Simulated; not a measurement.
# Relaxing BePd

Computed with DFT PBE, scalar-relativistic, plane waves, PAW. Run with 420 eV cutoff, 14×14×14 k-mesh, Gaussian smearing of 0.10 eV, no spin polarisation.

What was changed: relaxed at 3 GPa.

Input:

```yaml
crystal:
  lattice:
    - [2.8020392228, 0.0, 0.0]
    - [0.0, 2.8020392228, 0.0]
    - [0.0, 0.0, 2.8020392228]
  atoms:
    - { symbol: Be, position: [0.0, 0.0, 0.0] }
    - { symbol: Pd, position: [0.5, 0.5, 0.5] }
basis:
  ecutwfc: 420
kpoints:
  mp_grid: { grid: [14, 14, 14] }
hamiltonian:
  xc: pbe
scf:
  occupations: { method: gaussian, width: 0.1 }
output:
  forces: true
  stress: true
  eigenvalues: true
relax:
  adjacent_minimum: "off"
  f_tol: 0.008
  max_steps: 50
  cell: { stress_tol: 0.08, p_target: 3.0 }
```

F is the free energy. Steps run on the plane waves of an earlier cell, but the last one, and at times one on the way, on a freshly chosen basis, so a repeated geometry can differ a little in energy. The relaxation lowers the enthalpy F + PV at the target pressure, so F itself can rise.

Steps:

```csv
step,F − F(1) (eV),largest force component (eV/Å),V (Å³/atom),P (GPa)
1,0.0000,0.000,11.000,5.26
2,-0.0074,0.000,11.153,2.62
3,-0.0066,0.000,11.131,2.99
4,-0.0067,0.000,11.131,2.99
```

Relaxed structure:

```cif
data_structure
_symmetry_space_group_name_H-M 'P 1'
_symmetry_Int_Tables_number 1
_cell_length_a 2.8131
_cell_length_b 2.8131
_cell_length_c 2.8131
_cell_angle_alpha 90.000
_cell_angle_beta 90.000
_cell_angle_gamma 90.000
_cell_volume 22.26
loop_
_atom_site_label
_atom_site_type_symbol
_atom_site_fract_x
_atom_site_fract_y
_atom_site_fract_z
_atom_site_occupancy
Be1 Be 0.00000 0.00000 0.00000 1
Pd1 Pd 0.50000 0.50000 0.50000 1
```

It takes space group Pm-3m (No. 221, cubic). Conventional cell: a = 2.813 Å, b = 2.813 Å, c = 2.813 Å, α = 90.00°, β = 90.00°, γ = 90.00°. Be (site symmetry m-3m) has 8 Pd at 2.44 Å as nearest neighbours. Pd (site symmetry m-3m) has 8 Be at 2.44 Å as nearest neighbours.

The run converged. The run took about 7 core-seconds.